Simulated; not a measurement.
NiS:

```
Ni S
1.0
     3.42500    0.00000    0.00000
    -1.71250    2.96614    0.00000
     0.00000    0.00000    5.34000
Ni S
2 2
Direct
  0.00000 0.00000 0.50000
  0.00000 0.00000 0.00000
  0.66667 0.33333 0.75000
  0.33333 0.66667 0.25000
```

* Program: an electronic-structure code
* Task: relaxation of cell and atoms
* Functional: PBE
* Dispersion: D3(BJ)-ATM
* Potentials or basis: built-in PAW
* Cutoff: 420 eV (not typed: the program's choice for these potentials)
* k mesh: 9 × 9 × 5
* Occupations: fermi-dirac, width 0.05 eV
* Spin: collinear spin, ferromagnetic start
* Starting moments: [1.0, 1.0, 0.0, 0.0] μB

At the start: volume 13.56 Å³/atom.

Question: How do energy, volume and symmetry change on relaxing?

Answer: It ends after 6 steps and the volume is 13.02 Å³/atom (-4.0 %); space group P6_3/mmc (No. 194, to 0.05 Å); moment 0.00 μB per cell.

The path:
```tsv
step	energy change (eV)	largest force (eV/Å)	volume (Å³)
1	0.0000	0.0000	54.25
2	-0.0374	0.0000	53.12
3	-0.0488	0.0000	52.01
4	-0.0489	0.0000	52.06
5	-0.0489	0.0000	52.10
6	-0.0483	0.0000	52.10
```

Final structure:
```
CELL_PARAMETERS angstrom
3.41495 0.00000 0.00000
-1.70748 2.95744 0.00000
0.00000 0.00000 5.15842
ATOMIC_POSITIONS crystal
Ni 0.00000 0.00000 0.50000
Ni 0.00000 0.00000 0.00000
S 0.66667 0.33333 0.75000
S 0.33333 0.66667 0.25000
```

Caveat: the plane-wave basis is chosen anew once the cell has moved, so the energies of steps on either side of that aren't comparable; pairwise dispersion overbinds metals, which lowers pressure and volume; the starting moments weren't kept.

Time and hardware: the run behind this (4 atoms in its input) took 27 s (wall time) on 2 threads of Arm Neoverse V1, with a peak memory of 0.4 GiB. Command: `dft run input.yaml --threads 2 --pin off --max-ram 5632MiB --backend cpu --events-out ev --progress --plain --runs-dir out`. The host was shared, and the program was a development build.
